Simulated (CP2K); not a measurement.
Runs of CP2K 2026.2 on SnSeS. It takes space group P3m1 (No. 156, trigonal). The conventional cell has a = 3.760 Å, b = 3.760 Å, c = 6.364 Å, α = 90.00°, β = 90.00°, γ = 120.00°. Around Sn (site symmetry 3m) lie 3 S at 2.61 Å and 3 Se at 2.69 Å. Se (site symmetry 3m) has 3 Sn at 2.69 Å as nearest neighbours. S (site symmetry 3m) has 3 Sn at 2.61 Å as nearest neighbours. The cell comes from a database or a generator and needn't be the stable form of this composition.

```csv
level,potentials or basis,smearing,EPS_DEFAULT,points a segment of the path (NPOINTS),bands added on the path,CUTOFF of the grids,gap on the mesh (eV),pressure (GPa),largest force (eV/Å)
TB-mBJ,"POTENTIAL_UZH Sn GTH-PBE-q4, Se GTH-PBE-q6, S GTH-PBE-q6; TZVP-MOLOPT-PBE-GTH basis",fermi-dirac 0.1 eV,1.0E-9,8,6,675 Ry,1.33,-,-
LDA,"GTH_POTENTIALS Sn GTH-PADE-q4, Se GTH-PADE-q6, S GTH-PADE-q6; TZVP-MOLOPT-PBE-GTH basis",fermi-dirac 0.0259 eV,1.0E-9,8,6,450 Ry,0.86,-2.4,0.14
PBEsol,"POTENTIAL_UZH Sn GTH-PBE-q4, Se GTH-PBE-q6, S GTH-PBE-q6; TZVP-MOLOPT-PBE-GTH basis",fermi-dirac 0.05 eV,1.0E-10,8,6,450 Ry,0.94,(b),0.54
r2SCAN,"POTENTIAL_UZH Sn GTH-SCAN-q4, Se GTH-SCAN-q6, S GTH-SCAN-q6; TZVP-MOLOPT-SCAN-GTH basis",fermi-dirac 0.05 eV,1.0E-9,6,2,675 Ry,1.33,(a),0.56
```

Alike in all rows: task band structure; no spin polarisation; cell as given; k mesh 8 × 8 × 4.

**Question.** Fill in the values left out.

**Answer.** (a) -3.7; (b) 2.2.

Caveats: spin-orbit coupling is left out, which moves the levels of the heavy elements; the basis of atomic orbitals isn't converged, which shifts pressures, moduli and gaps; the potentials were made for another functional, which shifts forces and pressure (some runs); this is a model potential without an energy functional, so only levels have meaning (some runs); this functional lacks dispersion, which binds the layers, so the pressure and a relaxed spacing across them are unreliable (some runs).

A k mesh can miss the band edges, and the runs leave out spin-orbit coupling on Se, Sn.

Wall time of the runs with 3 atoms in the input: LDA band structure, 9.2 s; PBEsol band structure, 11 s; r2SCAN band structure, 26 s; TB-mBJ band structure, 51 s. They ran on one thread of AMD EPYC 9R45 (Zen 5). Launch command: `OMP_NUM_THREADS=1 cp2k.psmp -i snses_bands.inp -o snses_bands.out`. The times give a sense of scale, and aren't a controlled comparison. The hosts were shared with other jobs, which can slow a run.
